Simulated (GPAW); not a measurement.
The system is AgBr.

```
Ag Br
1.0
     0.00000    2.87015    2.87015
     2.87015    0.00000    2.87015
     2.87015    2.87015    0.00000
Ag Br
1 1
Direct
  0.00000 0.00000 0.00000
  0.50000 0.50000 0.50000
```

```yaml
Program: GPAW 26.7.0
Task: relaxation of cell and atoms
Functional: BLYP
Potentials_or_basis: PAW data sets generated in the run's folder for this functional
Cutoff: 600 eV
Basis: pw
k_mesh: 8 × 8 × 8
Occupations: fermi-dirac, width 0.05 eV
Spin: no spin polarisation
```

At the start: pressure 6.3 GPa; volume 23.64 Å³/atom.

**Question.** How do energy, volume and symmetry change on relaxing?

**Answer.** Over 4 steps the energy falls by 61.2 meV/atom and the volume is 27.09 Å³/atom (+14.6 %); space group Fm-3m (No. 225, to 0.05 Å).

The path:
```
step  energy change (eV)  largest force (eV/Å)  pressure (GPa)  volume (Å³)
   1              0.0000                0.0000            6.32        47.29
   2             -0.0343                0.0000            5.14        48.24
   3             -0.1194                0.0000            0.75        53.17
   4             -0.1223                0.0000            0.13        54.18
```

Final structure:
```yaml
crystal:
  lattice:
    - [0.00000, 3.00328, 3.00328]
    - [3.00328, 0.00000, 3.00328]
    - [3.00328, 3.00328, 0.00000]
  atoms:
    - { symbol: Ag, position: [0.00000, 0.00000, 0.00000] }
    - { symbol: Br, position: [0.50000, 0.50000, 0.50000] }
```

Caveat: the real-space grid changes only in steps as the cell moves; the volume moved by +15 % from the deposited cell, more than functionals usually miss.

Time and hardware: the BLYP cell relaxation behind this (2 atoms in its input) needed 79 s on one thread of Arm Neoverse V1. The host was shared, so the time is rough.
